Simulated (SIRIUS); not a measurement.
# MoPt (P-6m2) in SIRIUS: reference runs

Aim: a first look at MoPt with PBEsol, on the cell as given and on a disturbed one.

Everything below comes from runs of SIRIUS 7.12.0. Logs are shortened: lines on timing, memory, paths and dates and some standing lists are left out, and cuts for length are marked. The log counts tension as positive stress, the text compression.

**1. The crystal as given**

Symmetry: P-6m2, No. 187, hexagonal system. Conventional cell: a = 2.821 Å, b = 2.821 Å, c = 4.527 Å, α = 90.00°, β = 90.00°, γ = 120.00°. Pt (site symmetry -6m2) has 6 Mo at 2.79 Å and 6 Pt at 2.82 Å as nearest neighbours. Mo (site symmetry -6m2) has 6 Pt at 2.79 Å and 6 Mo at 2.82 Å as nearest neighbours.

The cell comes from a database or a generator and needn't be the stable form of this composition.

**2. Single point, PBEsol (atoms moved at random, drawn with an rms of 0.05 Å)**

The input, sirius.json:

```json
{
  "control": {
    "processing_unit": "cpu",
    "verbosity": 2,
    "num_bands_to_print": 25,
    "print_forces": true,
    "print_stress": true
  },
  "parameters": {
    "electronic_structure_method": "pseudopotential",
    "xc_functionals": ["XC_GGA_X_PBE_SOL", "XC_GGA_C_PBE_SOL"],
    "gk_cutoff": 9.2,
    "pw_cutoff": 18.4,
    "ngridk": [11, 11, 6],
    "shiftk": [0, 0, 0],
    "smearing": "fermi_dirac",
    "smearing_width": 0.0018374661,
    "num_bands": 25,
    "num_mag_dims": 0,
    "num_dft_iter": 100,
    "energy_tol": 1e-08,
    "density_tol": 1e-06
  },
  "iterative_solver": {
    "type": "davidson",
    "min_tolerance": 1e-10
  },
  "mixer": {
    "type": "anderson",
    "beta": 0.7,
    "max_history": 8
  },
  "settings": {
    "tol_ne": 1e-10,
    "pseudo_grid_cutoff": 6.5
  },
  "unit_cell": {
    "lattice_vectors": [
      [5.331814502339, 0.0, 0.0],
      [-2.66590725117, 4.617486807171, 0.0],
      [0.0, 0.0, 8.55495646208]
    ],
    "atom_coordinate_units": "lattice",
    "atom_types": ["Pt", "Mo"],
    "atom_files": {
      "Mo": "Mo.json",
      "Pt": "Pt.json"
    },
    "atoms": {
      "Pt": [
        [0.340468, 0.670303, 0.503502]
      ],
      "Mo": [
        [0.677421, 0.331004, 0.01314]
      ]
    }
  }
}
```

Potentials or basis: PseudoDojo 0.4.1 PBEsol standard (scalar relativistic).

Run with:

```bash
> upf_to_json Mo.upf
> upf_to_json Pt.upf
> OMP_NUM_THREADS=1 sirius.scf --input=sirius.json --output=out.json --task=0
```

The program printed:

```text
[info] SIRIUS version : 7.12.0
[info] number of MPI ranks           : 1
[info] MPI grid                      : 1 1
[info] maximum number of OMP threads : 1
[fft] FFT context for density and potential
[fft] =====================================
[fft]   comm size                             : 1
[fft]   plane wave cutoff                     : 18.4
[fft]   grid size                             : 36 36 54   total : 69984
[fft]   grid limits                           : -17 18   -17 18   -26 27
[fft]   number of G-vectors within the cutoff : 11096
[fft]   local number of G-vectors             : 11096
[fft]   number of G-shells                    : 1178
[fft] FFT context for coarse grid
[fft] =====================================
[fft]   comm size                             : 1
[fft]   plane wave cutoff                     : 18.4
[fft]   grid size                             : 36 36 54   total : 69984
[fft]   grid limits                           : -17 18   -17 18   -26 27
[fft]   number of G-vectors within the cutoff : 11096
[fft]   local number of G-vectors             : 11096
[fft]   number of G-shells                    : 1178
[unit cell] lattice vectors
[unit cell]   a1 :       5.3318145023      0.0000000000      0.0000000000
[unit cell]   a2 :      -2.6659072512      4.6174868072      0.0000000000
[unit cell]   a3 :       0.0000000000      0.0000000000      8.5549564621
[unit cell] reciprocal lattice vectors
[unit cell]   b1 :       1.1784328402      0.6803685175     -0.0000000000
[unit cell]   b2 :       0.0000000000      1.3607370350      0.0000000000
[unit cell]   b3 :       0.0000000000     -0.0000000000      0.7344497117
[unit cell] unit cell volume :       210.61946173 [a.u.^3]
[unit cell] 1/sqrt(omega)    :         0.06890500
[unit cell] MT volume        :         0.00000000 ( 0.00%)
[unit cell] IT volume        :       210.61946173 (100.00%)
[unit cell] number of atom types : 2
[unit cell] type id : 0 symbol : Pt mt_radius :  13.570000 num_atoms : 1
[unit cell] type id : 1 symbol : Mo mt_radius :  16.390000 num_atoms : 1
[unit cell] total number of atoms : 2
[unit cell] number of symmetry classes : 2
[unit cell] number of PAW atoms : 0
[unit cell] atom id  type id  class id             position                      vector_field
[unit cell] ------------------------------------------------------------------------------------------
[unit cell]      0        0        0      0.34047   0.67030   0.50350      0.00000   0.00000   0.00000
[unit cell]      1        1        1      0.67742   0.33100   0.01314      0.00000   0.00000   0.00000
[unit cell] atom id         position (Cartesian, a.u.)
[unit cell] ---------------------------------------------
[unit cell]      0       0.028347    3.095115    4.307438
[unit cell]      1       2.729457    1.528407    0.112412
[unit cell] class id : 0 atom id : 0
[unit cell] class id : 1 atom id : 1
[unit cell] minimum bond length:     5.187169
[unit cell] total number of pseudo wave-functions: 20
[sym] space group number   : 1
[sym] international symbol : P1
[sym] Hall symbol          : P 1
[sym] space group transformation matrix :
[sym]   1.0000 -0.0000  0.0000
[... 306 lines left out ...]
[diagonalize] average number of iterations: 1.97802
[diagonalize] Lowest band energies
[diagonalize] ik:    0   -2.833501   -1.435411   -1.151621   -1.138532   -1.138325   -0.487011   -0.460926   -0.460836    0.468542    0.575989    0.671719    0.671731    0.719236    0.721191    0.723771    0.784088    0.784576    0.819291    0.884964    0.888157    1.113919    1.305036    1.383958    1.419288    1.548466
[diagonalize] ik:    1   -2.833452   -1.434971   -1.151503   -1.139352   -1.138594   -0.486609   -0.464021   -0.461570    0.479251    0.583453    0.664160    0.679291    0.708256    0.719096    0.726562    0.777992    0.793658    0.796497    0.887253    0.926540    1.112690    1.324685    1.396896    1.433185    1.497889
[diagonalize] ik:    2   -2.833320   -1.433786   -1.151186   -1.141671   -1.139184   -0.485528   -0.472255   -0.463452    0.508843    0.600038    0.651018    0.676041    0.700738    0.709155    0.735911    0.770147    0.776332    0.820855    0.890200    0.995010    1.107941    1.333837    1.404966    1.424142    1.431003
[diagonalize] ik:    3   -2.833148   -1.432222   -1.150770   -1.144693   -1.139945   -0.484100   -0.482748   -0.465891    0.546492    0.606831    0.641090    0.656150    0.696955    0.730243    0.733268    0.751770    0.807773    0.862076    0.892793    1.068373    1.101569    1.233579    1.349209    1.353149    1.471207
[diagonalize] ik:    4   -2.832989   -1.430774   -1.150388   -1.147446   -1.140641   -0.492124   -0.482775   -0.468105    0.565973    0.608265    0.614784    0.685928    0.686927    0.732608    0.738676    0.767160    0.857331    0.894093    0.909146    1.101477    1.121209    1.136685    1.276299    1.313489    1.400905
[diagonalize] ...
[diagonalize] ik:  359   -2.832895   -1.429902   -1.150154   -1.149000   -1.141189   -0.497214   -0.481867   -0.469551    0.563307    0.583877    0.621620    0.672676    0.708907    0.767266    0.787040    0.834601    0.839937    0.876217    0.936246    0.946053    1.066823    1.202054    1.353712    1.369687    1.373546
[diagonalize] ik:  360   -2.832918   -1.430114   -1.150198   -1.148174   -1.141538   -0.494446   -0.482103   -0.470866    0.573519    0.590805    0.625021    0.681311    0.703414    0.720961    0.782981    0.821744    0.838141    0.887845    0.899022    0.967768    1.107031    1.230950    1.334058    1.366163    1.381833
[diagonalize] ik:  361   -2.832931   -1.430240   -1.150225   -1.147098   -1.142342   -0.490725   -0.482240   -0.473867    0.595677    0.601370    0.631490    0.668894    0.679427    0.718335    0.774609    0.780047    0.838938    0.890168    0.903932    0.981654    1.159136    1.268862    1.276446    1.334034    1.387191
[diagonalize] ik:  362   -2.832931   -1.430238   -1.150228   -1.147178   -1.142265   -0.490760   -0.482230   -0.473832    0.594824    0.600771    0.632455    0.668356    0.679841    0.718867    0.774950    0.779893    0.839085    0.890984    0.903738    0.981077    1.159706    1.269861    1.276617    1.333413    1.386300
[diagonalize] ik:  363   -2.832917   -1.430110   -1.150205   -1.148328   -1.141390   -0.494514   -0.482077   -0.470800    0.572748    0.589626    0.624574    0.681863    0.703985    0.721554    0.784451    0.822568    0.838570    0.886892    0.899697    0.966452    1.108869    1.233382    1.333517    1.362740    1.378678
[find] Charges and magnetic moments
[find] --------------------------------------------------------------------------------
[find] total charge          : 32.000000
[find] Energy
[find] --------------------------------------------------------------------------------
[find] valence_eval_sum               :      -7.44741710
[find] <rho|V^{XC}>                   :     -27.66405363
[find] <rho|E^{XC}>                   :     -33.86036918
[find] <mag|B^{XC}>                   :       0.00000000
[find] <rho|V^{H}>                    :      59.44386973
[find] one-electron contribution      :     -39.22723320 (Ha),     -78.45446640 (Ry)
[find] hartree contribution           :      29.72193487
[find] xc contribution                :     -33.86036918
[find] ewald contribution             :    -157.47888433
[find] PAW contribution               :       0.00000000
[find] smearing (-TS)                 :      -0.00040360
[find] SCF correction                 :      -0.00000051
[find] Total energy                   :    -200.84455235 (Ha),    -401.68910469 (Ry)
[find] Free energy (E-TS)             :    -200.84495595 (Ha),    -401.68991189 (Ry)
[find] band gap (eV)                  :       0.00000000
[find] Efermi                         :       0.80967755
[find] iteration : 14, RMS (target) : 4.3996e-07 (1.0000e-06) , energy difference (target) : -7.6659e-10 (1.0000e-08)
[find] bands are converged : true
[find] iterative solver converged : false
[find] converged after 15 SCF iterations!
[find] Charges and magnetic moments
[find] --------------------------------------------------------------------------------
[find] total charge          : 32.000000
[find] Energy
[find] --------------------------------------------------------------------------------
[find] valence_eval_sum               :      -7.44741710
[find] <rho|V^{XC}>                   :     -27.66405363
[find] <rho|E^{XC}>                   :     -33.86036918
[find] <mag|B^{XC}>                   :       0.00000000
[find] <rho|V^{H}>                    :      59.44386973
[find] one-electron contribution      :     -39.22723320 (Ha),     -78.45446640 (Ry)
[find] hartree contribution           :      29.72193487
[find] xc contribution                :     -33.86036918
[find] ewald contribution             :    -157.47888433
[find] PAW contribution               :       0.00000000
[find] smearing (-TS)                 :      -0.00040360
[find] SCF correction                 :      -0.00000051
[find] Total energy                   :    -200.84455235 (Ha),    -401.68910469 (Ry)
[find] Free energy (E-TS)             :    -200.84495595 (Ha),    -401.68991189 (Ry)
[find] band gap (eV)                  :       0.00000000
[find] Efermi                         :       0.80967755
[ground_state] === stress tensor components [kbar] ===
[ground_state] === stress_kin ===
[ground_state] -55528.807731    5.088332   -0.293088
[ground_state]     5.088332-55520.840389    0.215438
[ground_state]    -0.293088    0.215438-54779.650853
[ground_state] === stress_har ===
[ground_state] -14767.772581  -80.037565   -4.971913
[ground_state]   -80.037565-14892.131202    3.979105
[ground_state]    -4.971913    3.979105-11858.073343
[ground_state] === stress_ewald ===
[ground_state] 72726.023596 -167.671414  -13.557670
[ground_state]  -167.67141472465.419634   10.866729
[ground_state]   -13.557670   10.86672974787.664675
[ground_state] === stress_vloc ===
[ground_state] 18124.868506  239.915545   17.566005
[ground_state]   239.91554518497.600278  -14.065095
[ground_state]    17.566005  -14.06509512432.264007
[ground_state] === stress_xc ===
[ground_state] -8522.228986   -0.077035   -0.009180
[ground_state]    -0.077035-8522.347954    0.007313
[ground_state]    -0.009180    0.007313-8520.879040
[ground_state] === stress_core ===
[ground_state] 20534.064789   -0.192137   -0.030648
[ground_state]    -0.19213720533.765228    0.024461
[ground_state]    -0.030648    0.02446120511.683735
[ground_state] === stress_nonloc ===
[ground_state] -32453.956940    0.647527    0.267324
[ground_state]     0.647527-32452.960778   -0.213071
[ground_state]     0.267324   -0.213071-32473.359684
[ground_state] === stress_us_nl ===
[ground_state] -32453.956940    0.647527    0.267324
[ground_state]     0.647527-32452.960778   -0.213071
[ground_state]     0.267324   -0.213071-32473.359684
[ground_state] === stress_total ===
[ground_state]   112.190655   -2.326748   -1.029169
[ground_state]    -2.326748  108.504817    0.814880
[ground_state]    -1.029169    0.814880   99.649496
[ground_state] ==== total Forces in Ha/bohr =====
[ground_state] atom:    0, force:       0.0017845     -0.0013866      0.0077142
[ground_state] atom:    1, force:      -0.0017845      0.0013867     -0.0077134
[ground_state] ==== ultrasoft contribution from Qij =====
[ground_state] atom:    0, force:       0.0000000      0.0000000      0.0000000
[ground_state] atom:    1, force:       0.0000000      0.0000000      0.0000000
[ground_state] ==== non-local contribution from Beta-projector =====
[ground_state] atom:    0, force:      -0.0010984      0.0008381      0.0010272
[ground_state] atom:    1, force:       0.0009338     -0.0007163      0.0020996
[ground_state] ==== contribution from local potential =====
[ground_state] atom:    0, force:      -0.0228399      0.0183745     -1.1109851
[ground_state] atom:    1, force:       0.0228445     -0.0183729      1.1070830
[ground_state] ==== contribution from core density =====
[ground_state] atom:    0, force:       0.0002224     -0.0001720      0.0010448
[ground_state] atom:    1, force:      -0.0000625      0.0000487     -0.0002695
[ground_state] ==== Ewald forces from ions =====
[ground_state] atom:    0, force:       0.0255004     -0.0204271      1.1166264
[ground_state] atom:    1, force:      -0.0255004      0.0204271     -1.1166264
[~DFT_ground_state] local op. applied: 288969
[~DFT_ground_state] evp. work count: 47007.4
[~DFT_ground_state] number of iterative solver steps: 11078
```

It took 6 min on 1 thread of AMD EPYC 7R13 (Zen 3), shared host; peak memory 2.5 GiB.

Results:

```yaml
Free_energy: -5465.2697 eV
Pressure: -10.7 GPa
Largest_force: 0.413 eV/Å
Band_gap_on_the_k_mesh: none (metal or under the smearing width)
```

Forces on the atoms (eV/Å):
```
Pt   0.092 -0.071  0.397
Mo  -0.092  0.071 -0.397
```

Stress tensor (GPa, compression positive):
```
-11.22   0.23   0.10
  0.23 -10.85  -0.08
  0.10  -0.08  -9.96
```

[end of part 1 of 2]
